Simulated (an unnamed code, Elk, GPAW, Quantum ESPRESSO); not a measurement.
# HfN: programs and potentials compared

```xyz
2
Lattice="0.0000 2.4548 2.4548 2.4548 0.0000 2.4548 2.4548 2.4548 0.0000" Properties=species:S:1:pos:R:3 pbc="T T T"
Hf    0.0000    0.0000    0.0000
N     1.2274    1.2274    1.2274
```

The cell comes from a database or a generator and needn't be the stable form of this composition.

Alike in all runs: task equation of state; functional PBEsol; k mesh 9 × 9 × 9; occupations fermi-dirac, width 0.05 eV; no spin polarisation; no spin-orbit coupling.

```json
{"program and potentials": "Quantum ESPRESSO, GBRV 1.5 PBEsol", "plane-wave cutoff (eV)": "612", "notes": "-", "equilibrium volume (Å³/atom)": "14.42", "bulk modulus (GPa)": "204.8"}
{"program and potentials": "Elk, all-electron APW+lo, large basis", "plane-wave cutoff (eV)": "-", "notes": "-", "equilibrium volume (Å³/atom)": "14.41", "bulk modulus (GPa)": "201.2"}
{"program and potentials": "unnamed code, all-electron LAPW, scalar-relativistic", "plane-wave cutoff (eV)": "-", "notes": "-", "equilibrium volume (Å³/atom)": "14.41", "bulk modulus (GPa)": "201.2"}
{"program and potentials": "GPAW, PAW data sets generated for this functional", "plane-wave cutoff (eV)": "800", "notes": "-", "equilibrium volume (Å³/atom)": "14.51", "bulk modulus (GPa)": "204.2"}
```

The equilibrium volume spans 14.41 (Elk, all-electron APW+lo, large basis) to 14.51 Å³/atom (GPAW, PAW data sets generated for this functional), with all-electron results at 14.41. The bulk modulus spans 201.2 (Elk, all-electron APW+lo, large basis) to 204.8 GPa (Quantum ESPRESSO, GBRV 1.5 PBEsol), with all-electron results at 201.2.

The functional is the same throughout but for its coding, so the spread measures potentials, basis and numerics; runs on potential files found faulty are left out.

Wall-clock times with 2 atoms in the input: PBEsol equation of state in the unnamed code, 3.1 min on one thread. The hosts were shared, so the times are rough. The unnamed code was a development build. The version of Quantum ESPRESSO was 7.5.
